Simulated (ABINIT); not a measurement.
# SiOs: single point with LDA

Crystal: SiOs.

```
Os Si
1.0
     2.89808    0.00000    0.00000
     0.00000    2.89808    0.00000
     0.00000    0.00000    2.89808
Os Si
1 1
Cartesian
  0.0000 0.0000 0.0000
  1.4490 1.4490 1.4490
```

The cell comes from a database or a generator and needn't be the stable form of this composition.

The cell isn't the ideal one: volume scaled by 0.96.

```yaml
Program: ABINIT 10.8.3 (patched build)
Task: single point
Functional: LDA
Potentials_or_basis: JTH PAW LDA v2.0
Cutoff: 408 eV
k_mesh: 9 × 9 × 9
Occupations: fermi-dirac, width 0.02 eV
Spin: collinear spin, ferromagnetic start
Starting_moments: "[1.0, 0.0] μB"
SCF_threshold_tolvrs: 1e-06
Inner_loops_nnsclo: 2
Fine-grid_cutoff: 1020.43 eV
```

```
Pressure                                              : 8.1 GPa
Band gap on the k mesh                                : none (metal or under the smearing width)
Net moment                                            : 0.00 μB per cell
Valence electrons inside the program's atomic spheres : Os 6.84; Si 1.60
```

Levels at points of the mesh, in eV from the Fermi level:
Spin up:
```csv
k point,band 3,band 4,band 5,band 6,band 7,band 8,band 9,band 10
"(0.00, 0.00, 0.00)",-6.19,-0.82,-0.82,-0.82,2.04,2.04,2.04,9.61
```
Spin down:
| k point | band 4 | band 5 | band 6 | band 7 | band 8 | band 9 |
| --- | --- | --- | --- | --- | --- | --- |
| (0.00, 0.00, 0.00) | -0.82 | -0.82 | -0.82 | 2.04 | 2.04 | 2.04 |

It took 6.8 s on 1 thread of Intel(R) Xeon(R) 6975P-C (Granite Rapids) (shared host), peak memory 0.1 GiB.

Caveat: small starting moments can end in a higher magnetic state in this program. The run has no spin-orbit coupling, so splittings on Os are missing.
